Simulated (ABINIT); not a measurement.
# MgSe (P1) in ABINIT: convergence with k mesh

Aim: find how far k mesh must go before the results for MgSe settle, at PBEsol. This setting moves, with any that are tied to it; all else stays.

Everything below comes from runs of ABINIT 10.8.3 (patched build). Logs are shortened: lines on timing, memory, paths and dates and some standing lists are left out, and cuts for length are marked. The log counts tension as positive stress, the text compression.

### Step 1. The cell of the first run

The typed cell holds 2 atoms: a = 3.854 Å, b = 3.854 Å, c = 3.854 Å, α = 60.00°, β = 60.00°, γ = 60.00°.

The cell isn't the ideal one: atoms moved at random, drawn with an rms of 0.05 Å.

### Step 2. With k mesh 2 × 2 × 2

File run.abi:

```
pp_dirpath "./"
pseudos "Se.GGA_PBE-JTH.xml, Mg.GGA_PBE-JTH.xml"

acell 7.2838341955 7.2838341955 7.2838341955
rprim
     0.0000000000     0.7071067812     0.7071067812
     0.7071067812     0.0000000000     0.7071067812
     0.7071067812     0.7071067812     0.0000000000
ntypat 2
znucl 34 12
natom 2
typat 1 2
xred
     0.4869070000     0.5045460000     0.4975680000
     0.0032170000    -0.0091710000    -0.0084890000
chkprim 0
chksymtnons 0
tolsym 1.0e-6

ecut 517.016339 eV
pawecutdg 38.0
pawxcdev 0

kptopt 1
ngkpt 2 2 2
nshiftk 1
shiftk 0.0 0.0 0.0

ixc -116133

nband 12
occopt 4
tsmear 0.00367493

nstep 100
tolvrs 1.0e-9

iomode 3
prtwf 0
prtden 0
prteig 0
prtebands 0
prtvol 2
```

Potentials or basis: JTH PAW PBE v2.0.

The run is started by

```console
abinit run.abi > log 2>&1
```

It took 9.3 s on 1 thread of Arm Neoverse V1, shared host; peak memory 0.08 GiB.

The run converged. Its results:

| Property | Result |
| --- | --- |
| Free energy | -1987.8187 eV |
| Pressure | 6.9 GPa |
| Largest force | 0.096 eV/Å |
| Band gap on the k mesh | 1.38 eV, indirect (least direct gap 2.33 eV) |
| Valence electrons inside the program's atomic spheres | Se 4.17; Mg 8.16 |

### Step 3. With k mesh 4 × 4 × 4

Changes to run.abi since step 2:

```diff
@@ -24,3 +24,3 @@
 kptopt 1
-ngkpt 2 2 2
+ngkpt 4 4 4
 nshiftk 1
```

Potentials or basis: JTH PAW PBE v2.0.

The run is started by

```console
abinit run.abi > log 2>&1
```

Wall time 20 s (1 thread of Arm Neoverse V1, shared host); peak memory 0.09 GiB.

It converged, with:

| Property | Result |
| --- | --- |
| Free energy | -1989.4406 eV |
| Pressure | 0.4 GPa |
| Largest force | 0.147 eV/Å |
| Band gap on the k mesh | 1.72 eV, indirect (least direct gap 2.49 eV) |
| Valence electrons inside the program's atomic spheres | Se 4.06; Mg 8.18 |

### Step 4. With k mesh 5 × 5 × 5

Changes to run.abi since step 3:

```diff
@@ -24,3 +24,3 @@
 kptopt 1
-ngkpt 4 4 4
+ngkpt 5 5 5
 nshiftk 1
```

The run is started by

```console
abinit run.abi > log 2>&1
```

Run time: 29 s. Hardware: 1 thread of Arm Neoverse V1, shared host; peak memory 0.1 GiB.

It converged, with:

```yaml
Free_energy: -1989.4964 eV
Pressure: 0.1 GPa
Largest_force: 0.150 eV/Å
Band_gap_on_the_k_mesh: 2.16 eV, indirect (least direct gap 2.50 eV)
Valence_electrons_inside_the_program's_atomic_spheres: Se 4.05; Mg 8.18
```

### Step 5. With k mesh 6 × 6 × 6

Changes to run.abi since step 4:

```diff
@@ -24,3 +24,3 @@
 kptopt 1
-ngkpt 5 5 5
+ngkpt 6 6 6
 nshiftk 1
```

The run is started by

```console
abinit run.abi > log 2>&1
```

Wall time 42 s (1 thread of Arm Neoverse V1, shared host); peak memory 0.12 GiB.

Results (log left out):

```yaml
Free_energy: -1989.5103 eV
Pressure: 0.0 GPa
Largest_force: 0.151 eV/Å
Band_gap_on_the_k_mesh: 1.75 eV, indirect (least direct gap 2.50 eV)
Valence_electrons_inside_the_program's_atomic_spheres: Se 4.05; Mg 8.18
```

### Step 6. With k mesh 7 × 7 × 7

Changes to run.abi since step 5:

```diff
@@ -24,3 +24,3 @@
 kptopt 1
-ngkpt 6 6 6
+ngkpt 7 7 7
 nshiftk 1
@@ -42,2 +42 @@
 prtebands 0
-prtvol 2
```

Potentials or basis: JTH PAW PBE v2.0.

The run is started by

```console
abinit run.abi > log 2>&1
```

Wall time 68 s (1 thread of Arm Neoverse V1, shared host); peak memory 0.14 GiB.

It converged, with:

```yaml
Free_energy: -1989.5142 eV
Pressure: -0.1 GPa
Largest_force: 0.151 eV/Å
Band_gap_on_the_k_mesh: 1.97 eV, indirect (least direct gap 2.50 eV)
Valence_electrons_inside_the_program's_atomic_spheres: Se 4.05; Mg 8.18
```

### Step 7. With k mesh 8 × 8 × 8

Changes to run.abi since step 6:

```diff
@@ -24,3 +24,3 @@
 kptopt 1
-ngkpt 7 7 7
+ngkpt 8 8 8
 nshiftk 1
```

The run is started by

```console
abinit run.abi > log 2>&1
```

It took 98 s on 1 thread of Arm Neoverse V1, shared host; peak memory 0.18 GiB.

The run converged. Its results:

* Free energy: -1989.5153 eV
* Pressure: -0.1 GPa
* Largest force: 0.152 eV/Å
* Band gap on the k mesh: 1.75 eV, indirect (least direct gap 2.50 eV)
* Valence electrons inside the program's atomic spheres: Se 4.05; Mg 8.18

### Step 8. With k mesh 10 × 10 × 10

Changes to run.abi since step 7:

```diff
@@ -24,3 +24,3 @@
 kptopt 1
-ngkpt 8 8 8
+ngkpt 10 10 10
 nshiftk 1
```

The run is started by

```console
abinit run.abi > log 2>&1
```

Run time: 3.1 min. Hardware: 1 thread of Arm Neoverse V1, shared host; peak memory 0.25 GiB.

Results (log left out):

- Free energy: -1989.5160 eV
- Pressure: -0.1 GPa
- Largest force: 0.152 eV/Å
- Band gap on the k mesh: 1.76 eV, indirect (least direct gap 2.51 eV)
- Valence electrons inside the program's atomic spheres: Se 4.05; Mg 8.18

### Step 9. With k mesh 12 × 12 × 12

Changes to run.abi since step 8:

```diff
@@ -24,3 +24,3 @@
 kptopt 1
-ngkpt 10 10 10
+ngkpt 12 12 12
 nshiftk 1
```

Potentials or basis: JTH PAW PBE v2.0.

The run is started by

```console
abinit run.abi > log 2>&1
```

run.abo:

```text
.Version 10.8.3 of ABINIT
 Symmetries : space group P1 (#  1); Bravais aP (primitive triclinic)
================================================================================
 Values of the parameters that define the memory need of the present run
     intxc =       0    ionmov =       0      iscf =      17    lmnmax =       8
     lnmax =       4     mgfft =      30  mpssoang =       2    mqgrid =    3001
     natom =       2  nloc_mem =       2    nspden =       1   nspinor =       1
    nsppol =       1      nsym =       1    n1xccc =       1    ntypat =       2
    occopt =       4   xclevel =       2
       mpw =        1099          nfft =       27000          nkpt =         868
 PAW method is used; the additional fine FFT grid is defined by:
   mgfftf=        45    nfftf =     91125
================================================================================
================================================================================

--------------------------------------------------------------------------------
------------- Echo of variables that govern the present computation ------------
--------------------------------------------------------------------------------
 -outvars: echo values of preprocessed input variables --------
            acell      7.2838341955E+00  7.2838341955E+00  7.2838341955E+00 Bohr
              amu      7.89600000E+01  2.43050000E+01
          chkprim           0
      chksymtnons           0
             ecut      1.90000000E+01 Hartree
                       outvar_i_n : Printing only first  50 k-points.
              ixc     -116133
                       outvar_i_n : Printing only first  50 k-points.
         kptrlatt       12    0    0      0   12    0      0    0   12
          kptrlen      8.74060103E+01
            natom           2
            nband          12
            ngfft          30      30      30
          ngfftdg          45      45      45
             nkpt         868
            nstep         100
             nsym           1
           ntypat           2
                       prtocc : prtvol=0, do not print more k-points.
           occopt           4
        pawecutdg      3.80000000E+01 Hartree
         pawxcdev           0
           prtden           0
        prtebands           0
           prteig           0
            prtwf           0
            rprim      0.0000000000E+00  7.0710678120E-01  7.0710678120E-01
                       7.0710678120E-01  0.0000000000E+00  7.0710678120E-01
                       7.0710678120E-01  7.0710678120E-01  0.0000000000E+00
          spgroup           1
           tolsym      1.00000000E-06
           tolvrs      1.00000000E-09
           tsmear      3.67493000E-03 Hartree
            typat      1  2
           useylm           1
                       outvars : Printing only first  50 k-points.
           xangst      2.7312617052E+00  2.6831866107E+00  2.7022051497E+00
                      -4.8132329968E-02 -1.4368835991E-02 -1.6227626989E-02
            xcart      5.1613366010E+00  5.0704878390E+00  5.1064276690E+00
                      -9.0956921442E-02 -2.7153164770E-02 -3.0665770683E-02
             xred      4.8690700000E-01  5.0454600000E-01  4.9756800000E-01
[... 122 lines left out ...]
 reduced coordinates (array xred) for    2 atoms
       0.486907000000      0.504546000000      0.497568000000
       0.003217000000     -0.009171000000     -0.008489000000
 rms dE/dt=  9.1983E-03; max dE/dt=  1.1688E-02; dE/dt below (all hartree)
    1      -0.008541394135      0.011688207776      0.006576107788
    2       0.008683522763     -0.011677776217     -0.006562498571

 cartesian coordinates (angstrom) at end:
    1      2.73126170520380     2.68318661073542     2.70220514972291
    2     -0.04813232996835    -0.01436883599055    -0.01622762698933

 cartesian forces (hartree/bohr) at end:
    1     -0.00260800135654     0.00133251959763     0.00033965678876
    2      0.00260800135654    -0.00133251959763    -0.00033965678876
 frms,max,avg= 1.7022188E-03 2.6080014E-03   5.732E-06 -7.053E-06 -6.745E-06 h/b

 cartesian forces (eV/Angstrom) at end:
    1     -0.13410882182551     0.06852091270942     0.01746585432211
    2      0.13410882182551    -0.06852091270942    -0.01746585432211
 frms,max,avg= 8.7531609E-02 1.3410882E-01   2.947E-04 -3.627E-04 -3.468E-04 e/A
 length scales=  7.283834195500  7.283834195500  7.283834195500 bohr
              =  3.854439061640  3.854439061640  3.854439061640 angstroms
 Fermi (or HOMO) energy (hartree) =   0.08971   Average Vxc (hartree)=  -0.35767
 Eigenvalues (hartree) for nkpt= 868  k points:
 kpt#   1, nband= 12, wtk=  0.00058, kpt=  0.0000  0.0000  0.0000 (reduced coord)
  -2.66354   -1.44863   -1.44862   -1.44861   -0.38807    0.08835    0.08855    0.08859
   0.18065    0.35824    0.35828    0.35844
      occupation numbers for kpt#   1
   2.00000    2.00000    2.00000    2.00000    2.00000    1.47916    1.38862    1.36988
   0.00000    0.00000    0.00000    0.00000
 prteigrs : prtvol=0 or 1, do not print more k-points.

--- !EnergyTerms
iteration_state     : {dtset: 1, }
comment             : Components of total free energy in Hartree
kinetic             :  6.96473427543074E+00
hartree             :  1.63211445102310E+01
xc                  : -7.49273137213527E+00
Ewald energy        : -3.66076261978696E+01
psp_core            :  2.50578296079658E+00
local_psp           : -4.90404280573424E+01
PAW spherical_terms : -5.76425472149436E+00
internal            : -7.31133786023833E+01
'-kT*entropy'       :  1.98631561277136E-05
total_energy        : -7.31133587392272E+01
total_energy_eV     : -1.98951584439408E+03
...

--- !EnergyTermsDC
iteration_state     : {dtset: 1, }
comment             : '"Double-counting" decomposition of free energy'
band_energy         : -1.46870974909808E+01
Ewald energy        : -3.66076261978696E+01
psp_core            :  2.50578296079658E+00
xc_dc               : -1.86042683139882E+01
PAW spherical_terms : -5.72017925714870E+00
internal            : -7.31133882991906E+01
'-kT*entropy'       :  1.98631561277136E-05
total_energy_dc     : -7.31133684360345E+01
total_energy_dc_eV  : -1.98951610825765E+03
...

--- !EnergyTermsWithPAWCore
iteration_state     : {dtset: 1, }
comment             : 'Components of total free energy, including PAW core contributions'
Total energy        : -2.62844057597514E+03
Total energy DC     : -2.62844058567195E+03
Total energy (eV)   : -7.15235117374683E+04
Total energy DC (eV): -7.15235120013319E+04
...

 Cartesian components of stress tensor (hartree/bohr^3)
  sigma(1 1)= -2.83627505E-06  sigma(3 2)=  3.54943587E-07
  sigma(2 2)=  4.11001223E-06  sigma(3 1)= -4.50710571E-07
  sigma(3 3)=  6.49231943E-06  sigma(2 1)= -9.85457422E-07

-Cartesian components of stress tensor (GPa)         [Pressure= -7.6162E-02 GPa]
- sigma(1 1)= -8.34460929E-02  sigma(3 2)=  1.04428009E-02
- sigma(2 2)=  1.20920735E-01  sigma(3 1)= -1.32603628E-02
- sigma(3 3)=  1.91010632E-01  sigma(2 1)= -2.89931583E-02

== END DATASET(S) ==============================================================
================================================================================

 -outvars: echo values of variables after computation  --------
            acell      7.2838341955E+00  7.2838341955E+00  7.2838341955E+00 Bohr
           etotal     -7.3113368436E+01
            fcart     -2.6080013565E-03  1.3325195976E-03  3.3965678876E-04
                       2.6080013565E-03 -1.3325195976E-03 -3.3965678876E-04
            rprim      0.0000000000E+00  7.0710678120E-01  7.0710678120E-01
                       7.0710678120E-01  0.0000000000E+00  7.0710678120E-01
                       7.0710678120E-01  7.0710678120E-01  0.0000000000E+00
           strten     -2.8362750500E-06  4.1100122280E-06  6.4923194340E-06
                       3.5494358724E-07 -4.5071057055E-07 -9.8545742197E-07
           xangst      2.7312617052E+00  2.6831866107E+00  2.7022051497E+00
                      -4.8132329968E-02 -1.4368835991E-02 -1.6227626989E-02
             xred      4.8690700000E-01  5.0454600000E-01  4.9756800000E-01
                       3.2170000000E-03 -9.1710000000E-03 -8.4890000000E-03
 Calculation completed.
```

It took 5.2 min on 1 thread of Arm Neoverse V1, shared host; peak memory 0.38 GiB.

What came out:

```
Free energy                                           : -1989.5161 eV
Pressure                                              : -0.1 GPa
Largest force                                         : 0.152 eV/Å
Band gap on the k mesh                                : 1.76 eV, indirect (least direct gap 2.51 eV)
Valence electrons inside the program's atomic spheres : Se 4.05; Mg 8.18
```

### Step 10. Summary

| k mesh | energy less the tightest run (meV/atom) | pressure (GPa) | largest force (eV/Å) | gap on the mesh (eV) | SCF cycles | CPU time (s) | peak memory (GiB) |
| --- | --- | --- | --- | --- | --- | --- | --- |
| 2 × 2 × 2 | 848.70 | 6.94 | 0.096 | 1.380 | 12 | 9.3 | 0.08 |
| 4 × 4 × 4 | 37.75 | 0.38 | 0.147 | 1.719 | 12 | 20 | 0.09 |
| 5 × 5 × 5 | 9.86 | 0.06 | 0.150 | 2.155 | 11 | 29 | 0.1 |
| 6 × 6 × 6 | 2.89 | -0.04 | 0.151 | 1.751 | 10 | 42 | 0.12 |
| 7 × 7 × 7 | 0.95 | -0.08 | 0.151 | 1.966 | 11 | 68 | 0.14 |
| 8 × 8 × 8 | 0.41 | -0.08 | 0.152 | 1.755 | 11 | 98 | 0.18 |
| 10 × 10 × 10 | 0.06 | -0.08 | 0.152 | 1.755 | 11 | 180 | 0.25 |
| 12 × 12 × 12 | 0.00 | -0.08 | 0.152 | 1.755 | 11 | 310 | 0.38 |

Against the tightest run, the energy stays within 1 meV/atom from 7 × 7 × 7 on; the pressure stays within 0.1 GPa from 6 × 6 × 6 on; the largest force stays within 0.005 eV/Å from 4 × 4 × 4 on; the gap on the mesh stays within 0.01 eV from 8 × 8 × 8 on. Meshes of other sizes hit other points, so gaps and Fermi surfaces needn't settle smoothly. The tightest run that finished is the yardstick and may itself not be fully converged.

Caveats: the PAW data sets were made with another functional, which shifts forces and pressure a little.
